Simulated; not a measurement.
**LiMg2: how the energy converges with the cutoff**

LiMg2, C2/m, a = 10.860 Å, b = 3.454 Å, c = 3.465 Å, β = 108.5°. The structure is a Materials Project entry; whether it is the stable form wasn't checked. The program: PBE, PAW, cutoff varied, Γ-centred 12×12×12 mesh on 3 atoms, Gaussian smearing 0.10 eV; no spin polarisation. Single points at one geometry, the cutoff alone changed; ΔE is the energy at zero smearing over the run at 600 eV (runs within 0.3 meV/atom of it are left out). The runs up to 350 eV lie under the cutoff recommended for these PAW datasets.

| cutoff (eV) | ΔE (meV/atom) |
| --- | --- |
| 200 | ? |
| 250 | 146.31 |
| 300 | 13.55 |
| 350 | 0.89 |

Assume ΔE falls exponentially with the cutoff, fit y = ln ΔE against x, the cutoff in eV, to the other rows, and predict the missing value.

y = 4.986, 2.606, -0.117. Means x = 300.0, y = 2.4917; Σ(Δx)² = 5000, ΣΔxΔy = -255.1; the slope is their ratio. y = 17.80 − 0.05103 x, a factor of ten per 45 eV. At 200 eV this gives ΔE = 1986.24 meV/atom. The run gave 1283.31, a ratio of 1.55. Between neighbouring rows the decay runs from a factor of ten per 42 eV to one per 53 eV, so one exponential is only a rough guide.

Cost: 7 of the runs behind this (PBE single point; inputs of 3 atoms) took 1.6 to 6.2 s of wall time each (median 3 s), on 2 threads (processor not recorded). The program was a development build.
